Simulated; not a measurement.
# NbIr: energy and pressure over a range of volumes

An exercise on one series of results from a longer session: the logs are not shown, and one member is left open.

Computed with an electronic-structure code (DFT PBE, scalar-relativistic, unless a step's input says otherwise).

**Starting point**

Symmetry: P4/mmm, No. 123, tetragonal system. Conventional cell: a = 2.848 Å, b = 2.848 Å, c = 3.863 Å, α = 90.00°, β = 90.00°, γ = 90.00°. Around Nb (site symmetry 4/mmm) lie 8 Ir at 2.79 Å and 4 Nb at 2.85 Å. Ir (site symmetry 4/mmm) is surrounded by 8 Nb at 2.79 Å and 4 Ir at 2.85 Å.

Structure file:

```cif
data_structure
_symmetry_space_group_name_H-M 'P 1'
_symmetry_Int_Tables_number 1
_cell_length_a 2.8480
_cell_length_b 2.8480
_cell_length_c 3.8630
_cell_angle_alpha 90.000
_cell_angle_beta 90.000
_cell_angle_gamma 90.000
_cell_volume 31.33
loop_
_atom_site_label
_atom_site_type_symbol
_atom_site_fract_x
_atom_site_fract_y
_atom_site_fract_z
_atom_site_occupancy
Nb1 Nb 0.50000 0.50000 0.50000 1
Ir1 Ir 0.00000 0.00000 0.00000 1
```

The cell comes from a crystallographic database entry that wasn't checked; take it as a given geometry, which may be far from equilibrium.

Atoms are numbered in the order of the input: Nb1, Ir2.

Set-up of the first run:

Input file input.yaml:

```yaml
crystal:
  lattice:
    - [2.7903558062, 0.0, 0.0]
    - [0.0, 2.7903558062, 0.0]
    - [0.0, 0.0, 3.784811966]
  atoms:
    - { symbol: Nb, position: [0.5, 0.5, 0.5] }
    - { symbol: Ir, position: [0.0, 0.0, 0.0] }
kpoints:
  mp_grid: { grid: [14, 14, 11] }
scf:
  occupations: { method: fermi_dirac, width: 0.08 }
hamiltonian:
  xc: pbe
  pseudopotentials: { kind: all_electron, lapw: { basis_error: 0.00025 } }
output:
  forces: true
  stress: true
  eigenvalues: true
```

On the command line:

```bash
> dft run input.yaml --threads 1 --pin off --max-ram 2048MiB --backend cpu --events-out ev --progress --plain --runs-dir out
```

Among the steps run: Volume × 0.9405, LAPW; Volume × 0.9405, PAW; Volume × 0.9405, crystal datasets; Volume × 0.97, LAPW; Volume × 0.97, PAW; Volume × 1.03, LAPW; Volume × 1.03, PAW; Volume × 1.06, LAPW; Volume × 1.06, PAW; Volume × 1.06, crystal datasets.

One of the session's tables, all rows but one given; the rest of the session is left out.

It belongs to the step «The equation of state». 

| method | volume (Å³/atom) | pressure (GPa) |
| --- | --- | --- |
| LAPW | 14.734 | 26.94 |
| LAPW | 15.197 | 16.14 |
| LAPW | 15.667 | 6.77 |
| LAPW | 16.137 | -1.22 |
| LAPW | 16.607 | -8.02 |
| PAW | 14.734 | ? |
| PAW | 15.197 | 16.15 |
| PAW | 15.667 | 6.78 |
| PAW | 16.137 | -1.21 |
| PAW | 16.607 | -8.02 |
| crystal datasets | 14.734 | 26.94 |
| crystal datasets | 15.667 | 6.77 |
| crystal datasets | 16.607 | -8.02 |

Q: Estimate the row for PAW, 14.734 from the others.

As computed: pressure (GPa): 26.95. In the column «pressure (GPa)» it is the highest.

Limits of these values: Shape and positions are held, so a fully relaxed modulus can be lower. Warnings in the runs' records: gradients without spin orbit, crystal datasets made.

Run times: 13 timed runs behind this (inputs of 2 atoms) needed 6 s to 2.4 min of wall time each (median 27 s), on one thread of Intel Xeon Platinum 8488C (Sapphire Rapids). The hosts were shared, and the program was a development build.
